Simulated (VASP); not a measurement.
Wanted: the native input for a VASP 6.6.1 run.

```yaml
Task: single point
Functional: PBE
Potentials_or_basis: VASP PAW PBE potentials, release 64 (Ti_sv, Au)
Cutoff: 520 eV
k_mesh: 10 × 10 × 10
Occupations: fermi-dirac, width 0.08 eV
Spin: no spin polarisation
Dipole_correction: no
Further_INCAR_settings: ALGO = Fast; EDIFF = 1e-07; NBANDS = 18
```

The structure of TiAu lies in POSCAR:

```
TiAu
1.0
    3.2540000000      0.0000000000      0.0000000000
    0.0000000000      3.2540000000      0.0000000000
    0.0000000000      0.0000000000      3.2540000000
Ti Au
1 1
Direct
    0.5000000000      0.5000000000      0.5000000000
    0.0000000000      0.0000000000      0.0000000000
```

Measurements of this composition are mostly on another form, of space group No. 51.

These files were run (other wordings do the same):

INCAR

```
PREC = Accurate ; ENCUT = 520
EDIFF = 1E-7 ; ISMEAR = -1
SIGMA = 0.08 ; LREAL = F
LASPH = T ; NELM = 100
ALGO = Fast ; ISIF = 2
LWAVE = F ; LCHARG = T
GGA = PE ; LELF = T
LVHAR = T ; NBANDS = 18
```

KPOINTS

```
Automatic mesh
0
Gamma
  10 10 10
```

Potentials or basis: VASP PAW PBE potentials, release 64 (Ti_sv, Au).

Launch:

```sh
$ cat potpaw_PBE.64/Ti_sv/POTCAR potpaw_PBE.64/Au/POTCAR > POTCAR
$ mpirun -np 1 vasp_std > vasp.out
```

Results of the run:

The pressure is 1.2 GPa and the band gap on the k mesh is none (metal or under the smearing width).

It took 44 s on 1 thread of AMD EPYC 9R45 (Zen 5) (shared host), peak memory 0.13 GiB.
